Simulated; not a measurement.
Level of theory: DFT PBE, scalar-relativistic, plane waves, PAW. All cells share a 420 eV cutoff and Γ-centred k meshes spaced at most 0.3 Å⁻¹ (0.19 for metals, 2π included).

Temperature and zero-point effects are left out. Larger cells and other orderings weren't all tried, so the list isn't exhaustive. For metals, differences of a few meV/atom aren't resolved. No run is spin-polarised.

5 distinct structures were compared, and only named types are asked about.

Question: Which is lower for AlNi, the caesium chloride or the CuPt (L1_1) structure, and by how much?

Answer: The caesium chloride structure, by 241 meV/atom. It takes 12.1 Å³/atom against 12.6.

Question: Which is lower for AlNi, the CoSn (Al on Co sites) or the caesium chloride structure, and by how much?

Answer: The caesium chloride structure, by 668 meV/atom. It takes 12.1 Å³/atom against 15.1.

Question: Which is lower for AlNi, the CoSn (Al on Co sites) or the zinc blende structure, and by how much?

Answer: The CoSn (Al on Co sites) structure, by 468 meV/atom. It takes 15.1 Å³/atom against 19.2.

Run times: 16 of the runs behind this (PBE cell relaxation) took 3.9 s to 12 min of wall time each (median 64 s), on 1 to 4 threads of various AMD EPYC, Arm Neoverse and Intel Xeon processors (where recorded). Some hosts were shared, so the times are rough. The program was a development build.
